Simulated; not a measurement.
# AgI (P1): convergence with wavefunction cutoff

Aim: find how far wavefunction cutoff must go before the results for AgI settle, at PBE. This setting moves, with any that are tied to it; all else stays.

Everything below comes from runs of the program. Logs are shortened: lines on timing, memory, paths and dates and some standing lists are left out, and cuts for length are marked.

### 1 The cell of the first run

The typed cell holds 2 atoms: a = 4.577 Å, b = 4.577 Å, c = 4.577 Å, α = 60.00°, β = 60.00°, γ = 60.00°.

The cell isn't the ideal one: atoms moved at random, drawn with an rms of 0.05 Å.

### 2 With wavefunction cutoff 400 eV

File input.yaml:

```yaml
crystal:
  lattice:
    - [0.0, 3.2365, 3.2365]
    - [3.2365, 0.0, 3.2365]
    - [3.2365, 3.2365, 0.0]
  atoms:
    - { symbol: I, position: [0.750072, 0.753063, 0.746683] }
    - { symbol: Ag, position: [0.000243, -0.005409, -0.008887] }
hamiltonian:
  xc: pbe
  pseudopotentials: { kind: paw, level: accurate }
kpoints:
  mp_grid: { grid: [5, 5, 5] }
scf:
  occupations: { method: cold, width: 0.1 }
output:
  forces: true
  stress: true
  eigenvalues: true
basis:
  ecutwfc: "400 eV"
```

Potentials or basis: built-in PAW earlier set.

Launch:

```bash
$ dft run input.yaml --threads 2 --pin off --max-ram 5632MiB --backend cpu --events-out ev --progress --plain --runs-dir out
```

Run time: 2.4 s. Hardware: 2 threads of Intel Xeon Platinum 8559C (Emerald Rapids), shared host; peak memory 0.44 GiB.

Results:

```
Free energy            : -15121.5351 eV
Pressure               : 2.3 GPa
Largest force          : 0.157 eV/Å
Band gap on the k mesh : 1.31 eV, direct
```

### 3 With wavefunction cutoff 500 eV

input.yaml: that of step 2 with these lines changed.

```diff
@@ -20,2 +20,2 @@
 basis:
-  ecutwfc: "400 eV"
+  ecutwfc: "500 eV"
```

Potentials or basis: built-in PAW earlier set.

Launch:

```bash
$ dft run input.yaml --threads 2 --pin off --max-ram 5632MiB --backend cpu --events-out ev --progress --plain --runs-dir out
```

Wall time 3.3 s (2 threads of Intel Xeon Platinum 8559C (Emerald Rapids), shared host); peak memory 0.48 GiB.

Results:

| Item | Value |
| --- | --- |
| Free energy | -15121.6075 eV |
| Pressure | 2.3 GPa |
| Largest force | 0.157 eV/Å |
| Band gap on the k mesh | 1.31 eV, direct |

### 4 With wavefunction cutoff 600 eV

input.yaml: that of step 3 with these lines changed.

```diff
@@ -20,2 +20,2 @@
 basis:
-  ecutwfc: "500 eV"
+  ecutwfc: "600 eV"
```

Launch:

```bash
$ dft run input.yaml --threads 2 --pin off --max-ram 5632MiB --backend cpu --events-out ev --progress --plain --runs-dir out
```

Run time: 3.9 s. Hardware: 2 threads of Intel Xeon Platinum 8559C (Emerald Rapids), shared host; peak memory 0.47 GiB.

What came out:

```
Free energy            : -15121.6083 eV
Pressure               : 2.3 GPa
Largest force          : 0.157 eV/Å
Band gap on the k mesh : 1.31 eV, direct
```

### 5 With wavefunction cutoff 700 eV

input.yaml: that of step 4 with these lines changed.

```diff
@@ -20,2 +20,2 @@
 basis:
-  ecutwfc: "600 eV"
+  ecutwfc: "700 eV"
```

Launch:

```bash
$ dft run input.yaml --threads 2 --pin off --max-ram 5632MiB --backend cpu --events-out ev --progress --plain --runs-dir out
```

Wall time 5 s (2 threads of Intel Xeon Platinum 8559C (Emerald Rapids), shared host); peak memory 0.49 GiB.

Results:

```yaml
Free_energy: -15121.6086 eV
Pressure: 2.3 GPa
Largest_force: 0.157 eV/Å
Band_gap_on_the_k_mesh: 1.31 eV, direct
```

### 6 With wavefunction cutoff 850 eV

input.yaml: that of step 5 with these lines changed.

```diff
@@ -20,2 +20,2 @@
 basis:
-  ecutwfc: "700 eV"
+  ecutwfc: "850 eV"
```

Potentials or basis: built-in PAW earlier set.

Launch:

```bash
$ dft run input.yaml --threads 2 --pin off --max-ram 5632MiB --backend cpu --events-out ev --progress --plain --runs-dir out
```

Run time: 6 s. Hardware: 2 threads of Intel Xeon Platinum 8559C (Emerald Rapids), shared host; peak memory 0.58 GiB.

Results (log left out):

| Quantity | Value |
| --- | --- |
| Free energy | -15121.6089 eV |
| Pressure | 2.3 GPa |
| Largest force | 0.157 eV/Å |
| Band gap on the k mesh | 1.31 eV, direct |

### 7 With wavefunction cutoff 1000 eV

input.yaml: that of step 6 with these lines changed.

```diff
@@ -20,2 +20,2 @@
 basis:
-  ecutwfc: "850 eV"
+  ecutwfc: "1000 eV"
```

Launch:

```bash
$ dft run input.yaml --threads 2 --pin off --max-ram 5632MiB --backend cpu --events-out ev --progress --plain --runs-dir out
```

It took 7.3 s on 2 threads of Intel Xeon Platinum 8559C (Emerald Rapids), shared host; peak memory 0.65 GiB.

The run converged. Its results:

- Free energy: -15121.6091 eV
- Pressure: 2.3 GPa
- Largest force: 0.157 eV/Å
- Band gap on the k mesh: 1.31 eV, direct

### 8 With wavefunction cutoff 1200 eV

input.yaml: that of step 7 with these lines changed.

```diff
@@ -20,2 +20,2 @@
 basis:
-  ecutwfc: "1000 eV"
+  ecutwfc: "1200 eV"
```

Launch:

```bash
$ dft run input.yaml --threads 2 --pin off --max-ram 5632MiB --backend cpu --events-out ev --progress --plain --runs-dir out
```

Wall time 10 s (2 threads of Intel Xeon Platinum 8559C (Emerald Rapids), shared host); peak memory 0.76 GiB.

Results (log left out):

```yaml
Free_energy: -15121.6093 eV
Pressure: 2.3 GPa
Largest_force: 0.157 eV/Å
Band_gap_on_the_k_mesh: 1.31 eV, direct
```

### 9 With wavefunction cutoff 1400 eV

input.yaml: that of step 8 with these lines changed.

```diff
@@ -20,2 +20,2 @@
 basis:
-  ecutwfc: "1200 eV"
+  ecutwfc: "1400 eV"
```

Potentials or basis: built-in PAW earlier set.

Launch:

```bash
$ dft run input.yaml --threads 2 --pin off --max-ram 5632MiB --backend cpu --events-out ev --progress --plain --runs-dir out
```

Run time: 13 s. Hardware: 2 threads of Intel Xeon Platinum 8559C (Emerald Rapids), shared host; peak memory 0.89 GiB.

The run converged. Its results:

| Item | Value |
| --- | --- |
| Free energy | -15121.6094 eV |
| Pressure | 2.3 GPa |
| Largest force | 0.157 eV/Å |
| Band gap on the k mesh | 1.31 eV, direct |

### 10 With wavefunction cutoff 1700 eV

input.yaml: that of step 9 with these lines changed.

```diff
@@ -20,2 +20,2 @@
 basis:
-  ecutwfc: "1400 eV"
+  ecutwfc: "1700 eV"
```

Potentials or basis: built-in PAW earlier set.

Launch:

```bash
$ dft run input.yaml --threads 2 --pin off --max-ram 5632MiB --backend cpu --events-out ev --progress --plain --runs-dir out
```

The program printed:

```text
Warning: RAYON_NUM_THREADS=2 ignored (pool sized by the plan → 2); use --threads N
Engine: dft, x86_64-unknown-linux-gnu
Pseudopotentials: kind: paw, level: accurate
Pseudopotential: I, paw, valence charge 17, recommended cutoff 620 eV (high), I.paw
Pseudopotential: Ag, paw, valence charge 19, recommended cutoff 680 eV (high), Ag.paw
Functional definition: PBE
  parameter kappa = 0.804
  parameter beta = 0.06672455060314922
  exchange = pbe_x(kappa = kappa, mu = beta*pi^2/3)
  correlation = pbe_c(beta = beta)
Crystal: 2 atoms, lattice volume = 67.804 Å³
Basis set: ecut = 1700 eV, 10849 PW (Γ), exchange–correlation on 128×128×128 points (8 copies of the dense FFT grid, shifted against one another)
Bands: 22, of which v1, the nominal top of the filled ones, is band 18 counted from 1 (17 counted from 0)
Symmetry: 1 space group operations
Space group: P1 (ITA 1), of the structure as read, at distance tolerance 4.1e-5 Å
k-points: 63 of 125 (time reversal used)
Non-local potential: I, projectors of the file, l = 0: 2, l = 1: 2, l = 2: 3, l = 3: 2
Non-local potential: Ag, projectors of the file, l = 0: 3, l = 1: 2, l = 2: 2, l = 3: 2
PAW form: soft (Blöchl's): semilocal exchange-correlation on the pseudo side does not see the compensation charge
PAW one-centre angular grid: I, 590 points (default); XC on 64 Gauss nodes
PAW one-centre angular grid: Ag, 590 points (default); XC on 64 Gauss nodes
Initial density: superposition of atomic densities (chi_scale 0.1, normalization cell, long waves kept (reshape's long-wave potential 0.00 eV rms))
Initial wavefunctions: pseudopotential atomic-orbital guess
Functional: x = pbe(κ = 0.804, μ = 0.2195149727645171), c = pbe(β = 0.06672455060314922)
SCF iter   1: F=—  HF=-15122.322825 eV  |F-HF|=—  |Δ(HF+E_count)|=         —  Δρ=3.87e-2  dr2=1.89e0  ethr=3.10e-3  ⟨swp⟩=5.2  Hψ=6819  notcnv=0
preconditioner: auto → none  [insulator: Δε(μ)=1.120 eV  Ē_g=10.262 eV  σ=0.100 eV  W_gap=1.00  n_scr=14 (ndim 8)  ℏωp=19.1 eV  f_vac=0.196  D(μ)=-0.00/eV (n_scr^D=0)  ε∞_Penn≈4.5]
SCF iter   2: F=—  HF=-15121.755256 eV  |F-HF|=—  |Δ(HF+E_count)|=   5.68e-1  S|Δr|=    0.00e0  Δρ=2.04e-2  dr2=3.46e-1  ethr=3.10e-3  ⟨swp⟩=3.2  Hψ=3524  notcnv=0
SCF iter   3: F=—  HF=-15121.615636 eV  |F-HF|=—  |Δ(HF+E_count)|=   1.40e-1  S|Δr|=    0.00e0  Δρ=4.86e-3  dr2=1.67e-2  ethr=9.60e-4  ⟨swp⟩=2.5  Hψ=2973  notcnv=0
SCF iter   4: F=—  HF=-15121.609843 eV  |F-HF|=—  |Δ(HF+E_count)|=   5.79e-3  S|Δr|=    0.00e0  Δρ=1.69e-3  dr2=1.42e-3  ethr=4.64e-5  ⟨swp⟩=2.0  Hψ=1707  notcnv=0
SCF iter   5: F=—  HF=-15121.609423 eV  |F-HF|=—  |Δ(HF+E_count)|=   4.20e-4  S|Δr|=    0.00e0  Δρ=2.78e-4  dr2=3.14e-5  ethr=3.94e-6  ⟨swp⟩=2.4  Hψ=2507  notcnv=0
SCF iter   6: F=—  HF=-15121.609504 eV  |F-HF|=—  |Δ(HF+E_count)|=   8.07e-5  S|Δr|=    0.00e0  Δρ=5.60e-5  dr2=3.38e-6  ethr=8.73e-8  ⟨swp⟩=2.2  Hψ=2272  notcnv=0
SCF iter   7: F=—  HF=-15121.609503 eV  |F-HF|=—  |Δ(HF+E_count)|=   6.33e-7  S|Δr|=    0.00e0  Δρ=1.38e-5  dr2=1.86e-7  ethr=9.38e-9  ⟨swp⟩=2.0  Hψ=1890  notcnv=0
SCF iter   8: F=-15121.609503 eV  HF=-15121.609503 eV  |F-HF|=3.03e-9  |Δ(HF+E_count)|=   1.86e-8  S|Δr|=    0.00e0  Δρ=3.81e-6  dr2=1.04e-8  ethr=2.78e-10  ⟨swp⟩=6.0  Hψ=6852  notcnv=0
SCF 1 converged in 8 iterations: F = -15121.609503 eV  dr2 = 1.04e-8
SCF converged after 8 iterations
Stability not checked: this state was not tested for a lower state beside it, because cold or Methfessel-Paxton smearing, or corrected tetrahedra, fill the levels in a way that the test cannot read (fill_not_monotonic; see scf.lower_state_search)
Free energy (F): -15121.609503 eV
Harris-Foulkes:  -15121.609503 eV  (|F-HF|=3.03e-9)
Internal energy: -15121.609503 eV  (E = F + TS)
E sigma→0 (E₀):  -15121.609503 eV
Fermi energy:    8.173229 eV
Step filling:    the computed levels leave a gap of 1.3110 eV = 13.1 smearing widths at the electron count; against every level under it full and every level over it empty, smearing changes F+E_penalty+E_count by +9.60e-23 meV and its σ→0 estimate by -6.60e-20 meV
--- Per-component energies (eV) ---
  E_band       = -759.273788
  E_kinetic    = 840.456915
  E_local      = -6791.476571  (includes V_loc(G=0)·N_el)
  E_nonlocal   = 1156.225536
  E_hartree    = 2346.420267
  E_xc         = -363.971093
  E_vxc        = -349.070745  (∫ρ·V_xc dr)
  E_paw        = -8418.717663  (= ΣΔE_a)
  E_vpaw       = -308.250347  (= ΣTr[D̂ρ^β])
  E_aug_tail   = 0.000005  (compensation charges beyond the density's cutoff)
  E_ewald      = -3890.546900
  E_smearing   = 0.000000  (= −TS)
  E_closure    = -0.000000  (closes the sum)
  Σ components = -15121.609503   (vs F -15121.609503, Δ=0.00e0)
--- Forces (eV/Å), atoms counted from 1 ---
  atom   1  I     -0.12225620    -0.05916409    -0.07860766
  atom   2  Ag     0.12232613     0.05919501     0.07865076
  max |Σ_I F_I| component: 6.99e-5 eV/Å
--- Stress (GPa, compression-positive) ---
        2.322839       0.335701       0.241631
        0.335701       2.347372       0.537586
        0.241631       0.537586       2.341529
  P = ⅓ Tr σ = 2.3372 GPa (23.372 kbar)
--- Band table (eV; the first three rows and the last of 63) ---
  k-point 0: bands = ["-83.2113", "-46.7179", "-46.7076", "-46.7041", "-37.4233", "-37.4198", "-37.4164", "-37.4114", "-37.4106", "-5.4527", "3.0573", "3.1462", "3.1856", "4.2944", "4.2960", "7.3842", "7.4075", "7.4478", "8.7589", "13.1638", "13.1655", "13.1860"]
  k-point 1: bands = ["-83.2112", "-46.7179", "-46.7076", "-46.7042", "-37.4233", "-37.4199", "-37.4164", "-37.4114", "-37.4106", "-5.3539", "3.0864", "3.1561", "3.2218", "4.2885", "4.2952", "6.0893", "7.1635", "7.1707", "9.8222", "12.9386", "13.4879", "13.5761"]
  k-point 2: bands = ["-83.2112", "-46.7179", "-46.7076", "-46.7042", "-37.4233", "-37.4199", "-37.4164", "-37.4114", "-37.4106", "-5.1852", "3.1526", "3.2574", "3.2974", "4.3090", "4.3295", "4.7032", "6.7490", "6.8014", "10.1589", "13.5786", "13.7561", "14.2440"]
  k-point 62: bands = ["-83.2112", "-46.7180", "-46.7077", "-46.7042", "-37.4234", "-37.4200", "-37.4164", "-37.4113", "-37.4106", "-5.1120", "3.2543", "3.3350", "3.4221", "4.2672", "4.3123", "4.5737", "5.8262", "6.4524", "11.1419", "13.0109", "14.2334", "14.5046"]
```

It took 18 s on 2 threads of Intel Xeon Platinum 8559C (Emerald Rapids), shared host; peak memory 1.1 GiB.

What came out:

```
Free energy            : -15121.6095 eV
Pressure               : 2.3 GPa
Largest force          : 0.157 eV/Å
Band gap on the k mesh : 1.31 eV, direct
```

### 11 Result

```csv
wavefunction cutoff,"energy less the tightest run, at zero smearing (meV/atom)",SCF cycles,CPU time (s),peak memory (GiB)
400 eV,37.18,8,4.6,0.44
500 eV,1.03,8,6.3,0.48
600 eV,0.59,8,7.7,0.47
700 eV,0.44,8,9.8,0.49
850 eV,0.29,8,12,0.58
1000 eV,0.18,8,14,0.65
1200 eV,0.12,8,20,0.76
1400 eV,0.05,8,26,0.89
1700 eV,0.00,8,35,1.1
```

Against the tightest run, the energy stays within 1 meV/atom from 600 eV on. The tightest run that finished is the yardstick and may itself not be fully converged.

Caveats: odd divisions of the mesh miss points on the zone boundary, where band edges often lie, so the gap on the mesh can be too wide; spin-orbit coupling is left out, which moves the levels of the heavy elements.
